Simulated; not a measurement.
CuPd (Skaergaardite):

```xyz
2
Lattice="2.9880 0.0000 0.0000 0.0000 2.9880 0.0000 0.0000 0.0000 2.9880" Properties=species:S:1:pos:R:3 pbc="T T T"
Pd    1.4940    1.4940    1.4940
Cu    0.0000    0.0000    0.0000
```

```yaml
Program: an electronic-structure code
Task: relaxation of cell and atoms
Functional: PBE
Potentials_or_basis: all-electron LAPW, scalar-relativistic
Basis_error_allowed: 0.001 eV/atom
k_mesh: 7 × 7 × 7
Occupations: fermi-dirac, width 0.05 eV
Spin: no spin polarisation
```

At the start: volume 13.34 Å³/atom.

Task: How do energy, volume and symmetry change on relaxing?

Result: Over 4 steps the energy falls by 4.9 meV/atom and the volume is 13.70 Å³/atom (+2.7 %); space group Pm-3m (No. 221, to 0.05 Å).

Step by step:
```
step  energy change (eV)  largest force (eV/Å)  volume (Å³)
   1              0.0000                0.0000        26.68
   2             -0.0098                0.0000        27.37
   3             -0.0098                0.0000        27.41
   4             -0.0098                0.0000        27.41
```

Final structure:
```xyz
2
Lattice="3.0150 0.0000 0.0000 0.0000 3.0150 0.0000 0.0000 0.0000 3.0150" Properties=species:S:1:pos:R:3 pbc="T T T"
Pd    1.5075    1.5075    1.5075
Cu    0.0000    0.0000    0.0000
```

Caveat: the k mesh is thin for a metal, which can move the energy by tens of meV per atom.

The PBE cell relaxation behind this (2 atoms in its input) took 25 s of wall time on one thread of Arm Neoverse V1, with a peak memory of 0.29 GiB. Command: `dft run input.yaml --threads 1 --pin off --max-ram 3072MiB --backend cpu --events-out ev --progress --plain --runs-dir out`. The host was shared, so the time is rough. The program was a development build.
